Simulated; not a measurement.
**TaRu under changes of volume**

One of the cells (16.122 Å³/atom); the others are scaled copies at fixed shape and fractional positions:

```
Ta Ru
1.0
     1.65412   -2.34161    0.00000
     1.65412    2.34161    0.00000
     0.00000    0.00000    4.16242
Ta Ru
1 1
Direct
  0.50000 0.50000 0.50000
  0.00000 0.00000 0.00000
```

The cell comes from a database or a generator and needn't be the stable form of this composition.

| Property | Result |
| --- | --- |
| Program | unnamed code |
| Functional | r2SCAN |
| Potentials or basis | built-in PAW |
| Cutoff | 500 eV (not typed: the program's choice for these potentials) |
| k mesh | 10 × 10 × 7 |
| Occupations | fermi-dirac, width 0.05 eV |
| Spin | no spin polarisation |

| volume (Å³/atom) | energy over the lowest point (meV/atom) | pressure (GPa) |
| --- | --- | --- |
| 15.155 | 21.61 | 11.5 |
| 15.477 | ? | ? |
| 15.800 | 0.00 | -0.2 |
| 16.122 | 5.61 | -5.1 |
| 16.445 | 20.68 | -9.6 |
| 16.767 | 44.24 | -13.6 |
| 17.090 | 75.45 | -17.2 |

Question: What does the run at 15.477 Å³/atom give?

Answer: Energy over the lowest point 4.92 meV/atom; pressure 5.4 GPa.

Worked out: A Birch-Murnaghan fit of order 3 (a polynomial in V^(-2/3)) to the other rows has its minimum at 15.78 Å³/atom with B0 = V·E''(V) = 258 GPa and B' = 4.3 at fixed shape and positions, which overstates the stiffness. It gives 4.94 meV/atom at 15.477 Å³/atom, against the run's 4.92, and -dE/dV = 5.3 GPa, against 5.4.

Energies are extrapolated to zero smearing.

Caveats: the PAW data sets come from PBE, with cores solved anew for the run's functional, which leaves a small shift of forces and pressure.

Timing: 7 timed runs behind this (r2SCAN single point; inputs of 2 atoms) took 4.6 to 6.2 s of wall time each (median 5.1 s), on 2 threads of Arm Neoverse V1. Launch command: `dft run input.yaml --threads 2 --pin off --max-ram 5632MiB --backend cpu --events-out ev --progress --plain --runs-dir out`. The hosts were shared, and the program was a development build.
